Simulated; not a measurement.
LaI2: the effect of functional

Crystal: LaI2.

```
La I
1.0
    -1.96100    1.96100    6.98500
     1.96100   -1.96100    6.98500
     1.96100    1.96100   -6.98500
La I
1 2
Direct
  0.00000 0.00000 0.00000
  0.63500 0.63500 0.00000
  0.36500 0.36500 0.00000
```

Alike in all runs:

* Program: an electronic-structure code
* Task: band structure
* Potentials or basis: built-in PAW
* k mesh: 6 × 6 × 6
* Occupations: fermi-dirac, width 0.05 eV
* Spin: no spin polarisation

```tsv
functional	cutoff	pressure (GPa)	largest force (eV/Å)
LDA	420 eV (not typed: the program's choice for these potentials)	?	?
PBEsol	420 eV (not typed: the program's choice for these potentials)	-1.1	0.21
r2SCAN	500 eV (not typed: the program's choice for these potentials)	1.5	0.05
```

Task: What does the run with functional LDA give?

Result: Pressure -2.3 GPa; largest force 0.28 eV/Å.

Caveats: all runs use coarse meshes; an odd number of electrons without spin polarisation forces a metal; a magnetic or distorted state may lie lower; the PAW data sets come from PBE, with cores solved anew for the run's functional, which leaves a small shift of forces and pressure; the magnetic or orbital state may not be the lowest (some runs).

Wall times with 3 atoms in the input: PBEsol band structure, 8.1 s; LDA band structure, 11 s; r2SCAN band structure, 16 s. They ran on 2 threads of Intel Xeon Platinum 8259CL (Skylake/Cascade Lake). The times give a sense of scale, and aren't a controlled comparison. The hosts were shared, so the times are rough. The program was a development build.
